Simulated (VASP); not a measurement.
A run of VASP 6.6.1:

Contents of INCAR:

```
ALGO = Fast
EDIFF = 1E-6
ENCUT = 520
GGA = CA
ISIF = 2
ISMEAR = 0
LASPH = True
LCHARG = True
LELF = True
LREAL = False
LVHAR = True
LWAVE = False
NBANDS = 19
NELM = 100
PREC = Accurate
SIGMA = 0.05
```

The input KPOINTS:

```
k-points
0
Gamma
  9 9 9
```

The input POSCAR:

```
NaHF2
1.0
    1.6730458035      0.9659334450      4.5215772317
   -1.6730458035      0.9659334450      4.5215772317
    0.0000000000     -1.9318668900      4.5215772317
Na H F
1 1 2
Direct
   -0.0224486395      0.0138188292      0.0142803872
    0.4775513605      0.5138188292      0.5142803872
    0.4835467959      0.3747443897      0.3733597157
    0.5613504832      0.5976179519      0.5980795099
```

Potentials or basis: VASP PAW LDA potentials, release 64 (Na_pv, H, F).

The run is started by

```console
$ cat potpaw_LDA.64/Na_pv/POTCAR potpaw_LDA.64/H/POTCAR potpaw_LDA.64/F/POTCAR > POTCAR
$ mpirun -np 1 vasp_std > vasp.out
```

Hardware: 1 thread of AMD EPYC 9R45 (Zen 5), with other jobs on the host.

Question: Estimate the wall time of this run.

Answer: It took 7.9 min on 1 thread of AMD EPYC 9R45 (Zen 5) (shared host), peak memory 0.35 GiB. Counts: scf iterations 15, k points 365.
